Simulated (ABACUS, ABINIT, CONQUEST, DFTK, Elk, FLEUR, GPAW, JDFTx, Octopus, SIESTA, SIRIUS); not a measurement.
## TlI: 12 runs at one level of theory

```xyz
2
Lattice="4.1980 0.0000 0.0000 0.0000 4.1980 0.0000 0.0000 0.0000 4.1980" Properties=species:S:1:pos:R:3 pbc="T T T"
Tl    0.0000    0.0000    0.0000
I     2.0990    2.0990    2.0990
```

Alike in all runs: task single point; functional PBEsol; k mesh 6 × 6 × 6; occupations fermi-dirac, width 0.05 eV; no spin polarisation; no spin-orbit coupling. Pressure is positive in compression and, in plane waves, holds the error of the finite cutoff.

| program and potentials | plane-wave cutoff (eV) | notes | band gap (eV) | pressure (GPa) |
| --- | --- | --- | --- | --- |
| DFTK, PseudoDojo SR PBEsol 0.4.1 standard (PBEsol) | 952 | - | 1.52 | -0.90 |
| ABACUS, PseudoDojo NC SR 0.4.1 PBEsol standard, plane waves | 966 | - | 1.52 | -0.88 |
| CONQUEST, PseudoDojo NC PBEsol, DZP, grid cutoff 120 Ha | - | atomic basis | 1.52 | -0.77 |
| SIRIUS, all-electron FP-LAPW, apw+lo standard | - | - | 1.52 | - |
| SIRIUS, PseudoDojo 0.4.1 PBEsol standard (scalar relativistic) | 960 | - | 1.52 | -0.89 |
| SIESTA, files PseudoDojo sr-pbesol-0.4.1-standard, DZP (energy shift 0.003 Ry; two zetas on semicore shells) | - | atomic basis | 1.52 | -0.84 |
| JDFTx, PseudoDojo-SR-PBEsol-0.4.1-standard with smoothed tails | 952 | - | 1.52 | -0.90 |
| Octopus, pseudodojo_pbesol (PseudoDojo 0.4, PBEsol) | - | - | 1.52 | - |
| Elk, all-electron APW+lo, large basis | - | - | 1.52 | - |
| ABINIT, PseudoDojo NC SR PBEsol v0.4.1 standard | 952 | - | 1.52 | -0.90 |
| GPAW, PAW data sets generated for this functional | 600 | - | 1.49 | -0.95 |
| FLEUR, all-electron, FLAPW | - | - | 1.52 | - |

The band gap spans 1.49 (GPAW, PAW data sets generated for this functional) to 1.52 eV (SIESTA, files PseudoDojo sr-pbesol-0.4.1-standard, DZP (energy shift 0.003 Ry; two zetas on semicore shells)), with all-electron results at 1.52. The pressure spans -0.95 (GPAW, PAW data sets generated for this functional) to -0.77 GPa (CONQUEST, PseudoDojo NC PBEsol, DZP, grid cutoff 120 Ha). Spin-orbit coupling, left out here, moves the band edges of heavy atoms. The gap is indirect and read on the mesh alone. Rows in atomic bases carry the error of their basis and grid, which can be large.

Differences between rows come from potentials, basis sets and numerical settings, since the functional is the same but for its coding. Runs on potential files found faulty are left out.

Run times: PBEsol single point in GPAW (2 atoms), 38 s on one thread. Each time covers all that its run computed. The hosts were shared with other jobs, which can slow a run.
